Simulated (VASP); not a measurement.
# TlCl (Fm-3m) in VASP: further runs, part 2 of 2

VASP 6.6.1.

### 4 Single point, PBE+D3(BJ)

This run uses another cell than the first one, of 22.26 Å³/atom, 0.747 times its volume.

Contents of INCAR:

```
  PREC = Accurate
  ENCUT = 520
  EDIFF = 1E-6
  ISMEAR = 0
  SIGMA = 0.01
  LREAL = F
  LASPH = T
  NELM = 100
  ALGO = Normal
  ISIF = 2
  LWAVE = F
  LCHARG = F
  GGA = PE
  IVDW = 12
  NBANDS = 17
```

Contents of KPOINTS:

```
regular mesh
0
Gamma
  8 8 8
```

Contents of POSCAR:

```
TlCl
1.0
    0.0000000000      2.8128433957      2.8128433957
    2.8128433957      0.0000000000      2.8128433957
    2.8128433957      2.8128433957      0.0000000000
Tl Cl
1 1
Direct
    0.0000000000      0.0000000000      0.0000000000
    0.5000000000      0.5000000000      0.5000000000
```

The run is started by

```sh
> cat potpaw_PBE.64/Tl_d/POTCAR potpaw_PBE.64/Cl/POTCAR > POTCAR
> mpirun -np 1 vasp_std > vasp.out
```

Wall time 11 s (1 thread of Intel Xeon 6975P-C (Granite Rapids), shared host); peak memory 0.18 GiB.

The run converged. Its results:

```
Free energy                : -5.5041 eV
Pressure                   : 21.9 GPa
Band gap on the k mesh     : 0.29 eV, direct
Dispersion energy per atom : -0.316 eV
```

Levels at points of the mesh, in eV from the valence-band top:
```
           k point  band 6  band 7  band 8  band 9  band 10  band 11  band 12  band 13  band 14  band 15
(0.00, 0.00, 0.00)  -11.48   -5.40   -4.73   -4.73    -4.73     7.42     7.42     7.42     7.49     7.49
(0.50, 0.00, 0.00)  -11.33   -8.53   -4.05   -4.05     0.00     0.29     3.18     3.18     9.26    10.45
(0.50, 0.50, 0.00)  -10.95   -7.04   -5.61   -5.61    -5.14     4.37     4.83     6.61     6.61    12.32
```

Caveat: so large a pressure means that the cell lies far from this level's equilibrium, or that cutoff or potentials fall short; spin-orbit coupling is left out, which as a rule narrows the gap of such compounds by several tenths of an eV.

### 5 Relaxation of cell and atoms, PBE+D3(BJ), target pressure 22 GPa, at which the enthalpy is minimised

This run uses another cell than the first one, of 33.73 Å³/atom, 1.132 times its volume.

Contents of INCAR:

```
PREC     = Accurate       # precision mode
ENCUT    = 600            # plane-wave cutoff, eV
EDIFF    = 1E-6           # SCF threshold, eV
ISMEAR   = 0              # smearing method
SIGMA    = 0.01           # smearing width, eV
LREAL    = False          # projectors in reciprocal space
LASPH    = True           # aspherical terms in the spheres
NELM     = 100            # most SCF steps
ALGO     = Normal         # electronic algorithm
ISIF     = 3              # what is computed and relaxed
LWAVE    = False          # write WAVECAR
LCHARG   = False          # write CHGCAR
GGA      = PE             # functional
IVDW     = 12             # dispersion correction
IBRION   = 2              # ionic algorithm
NSW      = 80             # ionic steps
EDIFFG   = -0.001         # ionic threshold
PSTRESS  = 220.0
```

KPOINTS is that of step 4.

Contents of POSCAR:

```
TlCl
1.0
    0.0000000000      3.2309287804      3.2309287804
    3.2309287804      0.0000000000      3.2309287804
    3.2309287804      3.2309287804      0.0000000000
Tl Cl
1 1
Direct
    0.0000000000      0.0000000000      0.0000000000
    0.5000000000      0.5000000000      0.5000000000
```

The run is started by

```sh
> cat potpaw_PBE.64/Tl_d/POTCAR potpaw_PBE.64/Cl/POTCAR > POTCAR
> mpirun -np 1 vasp_std > vasp.out
```

Wall time 88 s (1 thread of Intel Xeon 6975P-C (Granite Rapids), shared host); peak memory 0.28 GiB.

It converged, with:

```
Free energy                                            : -5.5037 eV
Relaxed volume                                         : 22.25 Å³/atom
Relaxed cell                                           : a = 3.977 Å, b = 3.977 Å, c = 3.977 Å, α = 60.00°, β = 60.00°, γ = 60.00°
Space group after relaxing (to 0.05 Å)                 : Fm-3m (No. 225)
Energy change on relaxing (the enthalpy is what falls) : +538.7 meV/atom
Ionic steps                                            : 7
Pressure after relaxing                                : 22.0 GPa
Band gap on the k mesh                                 : 0.29 eV, direct
Dispersion energy per atom                             : -0.316 eV
```

The path:
| step | energy change (eV) | largest force (eV/Å) | pressure (GPa) | volume (Å³) |
| --- | --- | --- | --- | --- |
| 1 | 0.0000 | 0.0000 | -0.03 | 67.45 |
| 2 | 4.8796 | 0.0000 | 85.97 | 31.56 |
| 3 | 0.9146 | 0.0000 | 19.13 | 45.77 |
| 4 | 1.0367 | 0.0000 | 21.30 | 44.80 |
| 5 | 1.0899 | 0.0000 | 22.22 | 44.40 |
| 6 | 1.0655 | 0.0000 | 21.79 | 44.58 |
| 7 | 1.0774 | 0.0000 | 22.00 | 44.49 |

Final structure:
```
CELL_PARAMETERS angstrom
0.00000 2.81251 2.81251
2.81251 0.00000 2.81251
2.81251 2.81251 0.00000
ATOMIC_POSITIONS crystal
Tl 0.00000 0.00000 0.00000
Cl 0.50000 0.50000 0.50000
```

Levels at points of the mesh, in eV from the valence-band top:
| k point | band 7 | band 8 | band 9 | band 10 | band 11 | band 12 | band 13 | band 14 |
| --- | --- | --- | --- | --- | --- | --- | --- | --- |
| (0.00, 0.00, 0.00) | -5.40 | -4.73 | -4.73 | -4.73 | 7.41 | 7.49 | 7.49 | 7.49 |
| (0.50, 0.00, 0.00) | -8.53 | -4.06 | -4.06 | 0.00 | 0.29 | 3.18 | 3.18 | 9.26 |
| (0.50, 0.50, 0.00) | -7.05 | -5.61 | -5.61 | -5.14 | 4.37 | 4.83 | 6.61 | 6.61 |

Caveat: the cell is relaxed towards a set pressure, so the enthalpy falls and the energy may rise; the volume moved by over 15 % at a fixed basis, so the end points are rough; spin-orbit coupling is left out, which as a rule narrows the gap of such compounds by several tenths of an eV. As with any semilocal functional, this PBE gap is likely too small.

### 6 Overview

```tsv
task	cell	cutoff (eV)	target pressure	gap on the mesh (eV)	pressure (GPa)
single point	Fm-3m, 29.79 Å³/atom	520	-	1.98	2.9
relaxation of cell and atoms	relaxed to 3 GPa	600	3 GPa	1.98	3.0
single point	Fm-3m, 22.26 Å³/atom	520	-	0.29	21.9
relaxation of cell and atoms	relaxed to 22 GPa	600	22 GPa	0.29	22.0
```

Alike in all rows: level PBE+D3(BJ); potentials or basis VASP PAW PBE potentials, release 64 (Tl_d, Cl); no spin polarisation; k mesh 8 × 8 × 8; smearing gaussian 0.01 eV.

Caveats: spin-orbit coupling is left out, which as a rule narrows the gap of such compounds by several tenths of an eV; the cell is relaxed towards a set pressure, so the enthalpy falls and the energy may rise (some runs); so large a pressure means that the cell lies far from this level's equilibrium, or that cutoff or potentials fall short (some runs); the volume moved by over 15 % at a fixed basis, so the end points are rough (some runs).

Total energies depend on the potentials used, so only differences within one code and one set of settings carry meaning.
